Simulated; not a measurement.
Convergence of Al₂O₃ with the plane-wave cutoff

Computed with DFT r2SCAN, scalar-relativistic, plane waves, PAW.

```
Al O
1.0
     1.50084    0.86651    5.76671
    -1.50084    0.86651    5.76671
     0.00000   -1.73302    5.76671
Al O
2 3
Direct
  0.80706 0.80706 0.80706
  0.30674 0.30674 0.30674
  0.97183 0.97183 0.97183
  0.41788 0.41788 0.41788
  0.19349 0.19349 0.19349
```

| Property | Result |
| --- | --- |
| Γ-centred k-mesh | 12×12×12 |
| occupation rule | Gaussian smearing, 0.02 eV |
| spin treatment | unpolarised |
| valence charge of the PAW sets | Al 3, O 6 |

The atoms stay fixed while the plane-wave cutoff is varied. ΔE is the energy extrapolated to zero smearing, less that of the reference run (850 eV). The cell isn't necessarily relaxed at this level. Pressure is positive in compression and holds a correction for the finite cutoff (Pulay stress).

Times are rough; the reference took 81 s on 1 thread of Intel(R) Xeon(R) Platinum 8488C (Sapphire Rapids), on a shared host, peak memory 0.78 GiB.

(1) One run gave ΔE = 12081 meV/atom and P = -3.58 GPa. Which plane-wave cutoff did it use, of 150, 200, 250, 300, 350, 380, 460, 500, 520, 600, 700?

Answers

(1) 150 eV. All runs:

```tsv
cutoff (eV)	ΔE (meV/atom)	P (GPa)	largest change of a force component (eV/Å)	gap on mesh (eV)	plane waves at Γ	wall time (s)
150	12081	-3.58	0.744	3.500	173	6.8
200	3993	15.62	0.112	4.231	283	7.1
250	1055	4.78	0.108	4.952	399	11
300	245	0.16	0.003	5.048	539	13
350	49.2	0.34	0.004	5.066	659	16
380	16.9	0.58	0.002	5.083	757	14
460	3.14	0.69	0.001	5.086	999	18
500	2.74	0.68	0.001	5.086	1167	35
520	2.44	0.67	0.001	5.085	1233	26
600	1.00	0.65	0.000	5.085	1457	32
700	0.28	0.65	0.000	5.085	1909	40
850	0.00	0.65	0.000	5.085	2541	81
```

This form isn't the usual stable structure of the compound.